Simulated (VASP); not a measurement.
A run of VASP 6.6.1 is set up as follows.

Contents of INCAR:

```
ALGO = Normal ; EDIFF = 1E-7
ENCUT = 520 ; GGA = PS
ISIF = 2 ; ISMEAR = -1
KPAR = 4 ; LASPH = T
LCHARG = F ; LREAL = F
LWAVE = F ; NBANDS = 59
NELM = 60 ; PREC = Accurate
SIGMA = 0.05
```

Contents of KPOINTS:

```
k-points
0
Gamma
  7 3 7
```

POSCAR

```
Bi2SO2
1.0
    3.8772959500      0.0000000000      0.0000000000
    0.0000000000     11.9636884400      0.0000000000
    0.0000000000      0.0000000000      3.8426028900
Bi S O
4 2 4
Direct
    0.0806626000      0.3561208300      0.0000000000
    0.9193374000      0.6438791700      0.0000000000
    0.5806626000      0.1438791700      0.5000000000
    0.4193374000      0.8561208300      0.5000000000
    0.5000000000      0.5000000000      0.5000000000
    0.0000000000      0.0000000000      0.0000000000
    0.0590027500      0.2491085300      0.5000000000
    0.9409972500      0.7508914700      0.5000000000
    0.5590027500      0.2508914700      0.0000000000
    0.4409972500      0.7491085300      0.0000000000
```

Potentials or basis: VASP PAW PBE potentials, release 64 (Bi_d, S, O).

Launch:

```bash
$ cat potpaw_PBE.64/Bi_d/POTCAR potpaw_PBE.64/S/POTCAR potpaw_PBE.64/O/POTCAR > POTCAR
$ mpirun -np 4 vasp_std > vasp.out
```

Q: Predict the largest force.

A: 0.196 eV/Å.

Q: Predict the band gap on the k mesh.

A: 0.79 eV, indirect (least direct gap 1.14 eV).

Q: What does it give for the pressure?

A: -1.0 GPa.

Forces on the atoms (eV/Å):
```
Bi  -0.017  0.195  0.000
Bi   0.017 -0.195  0.000
Bi  -0.017 -0.195  0.000
Bi   0.017  0.195  0.000
S    0.000  0.000  0.000
S    0.000  0.000  0.000
O    0.017  0.003  0.000
O   -0.017 -0.003  0.000
O    0.017 -0.003  0.000
O   -0.017  0.003  0.000
```

Caveat: the PAW data sets were made with another functional, which shifts forces and pressure a little; spin-orbit coupling is left out, which as a rule narrows the gap of such compounds by several tenths of an eV; an odd mesh through Γ misses points on the zone boundary, where band edges often lie.

Run time: the PBEsol single point behind this (10 atoms in its input) needed 82 s of wall time on 4 MPI ranks of Intel Xeon 6975P-C (Granite Rapids). The host was shared with other jobs, which can slow a run.
